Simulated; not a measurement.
# GeS2: convergence and cost

An exercise on one series of results from a longer session: the logs are not shown, and one member is left open.

Method: DFT PBE, scalar-relativistic, plane waves, PAW.

### The starting structure

Symmetry: P4_2/nmc, No. 137, tetragonal system. Conventional cell: a = 3.487 Å, b = 3.487 Å, c = 11.380 Å, α = 90.00°, β = 90.00°, γ = 90.00°. Ge (site symmetry -4m2) is surrounded by 4 S at 2.24 Å. S (site symmetry 2mm) is surrounded by 2 Ge at 2.24 Å.

Coordinates:

```
CELL_PARAMETERS angstrom
3.48735 0.00000 0.00000
0.00000 3.48735 0.00000
0.00000 0.00000 11.38043
ATOMIC_POSITIONS crystal
Ge 0.00000 0.00000 0.50000
Ge 0.50000 0.50000 0.00000
S 0.00000 0.50000 0.87654
S 0.00000 0.50000 0.37654
S 0.50000 0.00000 0.62346
S 0.50000 0.00000 0.12346
```

Source of the structure: the Materials Project (structure only). It is taken as it stands there.

### The base input

Input file input.yaml:

```yaml
crystal:
  lattice:
    - [3.48734955, 0.0, 0.0]
    - [0.0, 3.48734955, 0.0]
    - [0.0, 0.0, 11.38042621]
  atoms:
    - { symbol: Ge, position: [0.0, 0.0, 0.5] }
    - { symbol: Ge, position: [0.5, 0.5, 0.0] }
    - { symbol: S, position: [0.0, 0.5, 0.87654366] }
    - { symbol: S, position: [0.0, 0.5, 0.37654366] }
    - { symbol: S, position: [0.5, 0.0, 0.62345634] }
    - { symbol: S, position: [0.5, 0.0, 0.12345634] }
basis:
  ecutwfc: 420
kpoints:
  mp_grid: { grid: [8, 8, 4] }
hamiltonian:
  xc: pbe
scf:
  occupations: { method: gaussian, width: 0.02 }
output:
  forces: true
  stress: true
  eigenvalues: true
  populations: true
  write_density: true
  write_potential: true
  elf: true
  volumetric_format: npy
```

It was run beforehand and gave: -2033.3083 eV/atom at zero smearing, pressure 2.52 GPa, largest force 0.314 eV/Å, gap on the mesh 1.13 eV, in 6 SCF cycles and 9.3 s.

Set-up of the first run:

Input file input.yaml:

```yaml
crystal:
  lattice:
    - [3.48734955, 0.0, 0.0]
    - [0.0, 3.48734955, 0.0]
    - [0.0, 0.0, 11.38042621]
  atoms:
    - { symbol: Ge, position: [0.0, 0.0, 0.5] }
    - { symbol: Ge, position: [0.5, 0.5, 0.0] }
    - { symbol: S, position: [0.0, 0.5, 0.87654366] }
    - { symbol: S, position: [0.0, 0.5, 0.37654366] }
    - { symbol: S, position: [0.5, 0.0, 0.62345634] }
    - { symbol: S, position: [0.5, 0.0, 0.12345634] }
basis:
  ecutwfc: 420
kpoints:
  mp_grid: { grid: [1, 1, 1] }
hamiltonian:
  xc: pbe
scf:
  occupations: { method: gaussian, width: 0.02 }
output:
  forces: true
  stress: true
  eigenvalues: true
```

Run with:

```sh
$ dft run input.yaml --threads 1 --pin off --max-ram 2560MiB --backend cpu --events-out ev --progress --plain --runs-dir out
```

Among the steps run: K-point mesh set to 1×1×1; K-point mesh: 2×2×1; K-point mesh set to 4×4×1; K-point mesh set to 4×4×2; K-point mesh: 6×6×2; K-point mesh: 10×10×4; K-point mesh set to 12×12×4; K-point mesh set to 14×14×4.

One table of the session follows, with a row left open; its other results are not shown here.

| mesh | ΔE (meV/atom) | pressure (GPa) | largest change of a force component (eV/Å) | gap on the mesh (eV) |
| --- | --- | --- | --- | --- |
| 1×1×1 | ? | ? | ? | ? |
| 2×2×1 | 421 | 6.88 | 0.356 | 1.072 |
| 4×4×1 | 22.9 | 2.77 | 0.030 | 1.125 |
| 4×4×2 | 21.3 | 2.77 | 0.022 | 1.126 |
| 6×6×2 | 2.18 | 2.54 | 0.004 | 1.131 |
| 8×8×4 | 0.30 | 2.52 | 0.001 | 1.132 |
| 10×10×4 | 0.05 | 2.51 | 0.000 | 1.122 |
| 12×12×4 | 0.01 | 2.51 | 0.000 | 1.118 |
| 14×14×4 | 0.00 | 2.51 | 0.000 | 1.116 |

Estimate the missing values for 1×1×1.

As computed: ΔE (meV/atom): 2979; pressure (GPa): 25.55; largest change of a force component (eV/Å): 0.127; gap on the mesh (eV): 1.245. In the column «ΔE (meV/atom)» it is the highest.

Limits of these values: The listed cell is far from this method's equilibrium (2.5 GPa, forces up to 0.31 eV/Å), so its values are not those of the relaxed crystal.

Run times: 9 of the runs behind this (PBE single point; inputs of 6 atoms) took 0.66 to 16 s of wall time each (median 3.4 s), on one thread of Intel Xeon 6975P-C (Granite Rapids) or Intel Xeon Platinum 8488C (Sapphire Rapids). The hosts were shared, and the program was a development build.
